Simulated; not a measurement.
The system is AlIr.

```xyz
2
Lattice="2.9946 0.0000 0.0000 0.0000 2.9946 0.0000 0.0000 0.0000 2.9946" Properties=species:S:1:pos:R:3 pbc="T T T"
Ir    1.4973    1.4973    1.4973
Al    0.0000    0.0000    0.0000
```

The cell comes from a database or a generator and needn't be the stable form of this composition.

Program: an electronic-structure code. Alike in all runs: potentials or basis built-in PAW; no spin polarisation; cell as given; k mesh 5 × 5 × 5; smearing fermi-dirac 0.05 eV. Hardware: 1 × NVIDIA H100 80GB HBM3 with 2 threads of AMD EPYC 7R13 Processor (Zen 3), on a shared host.

Order these runs on this cell by their wall time, lowest first.
A. task single point; level r2SCAN50; cutoff (eV) 500; mesh quality not flagged
B. task band structure; level HSEsol; cutoff (eV) 420; points for each segment of the path 4; mesh quality coarse
C. task single point; level r2SCANh; cutoff (eV) 500; mesh quality not flagged

C (7.2 s), A (15 s), B (46 s).

Caveats: some runs use coarse meshes.
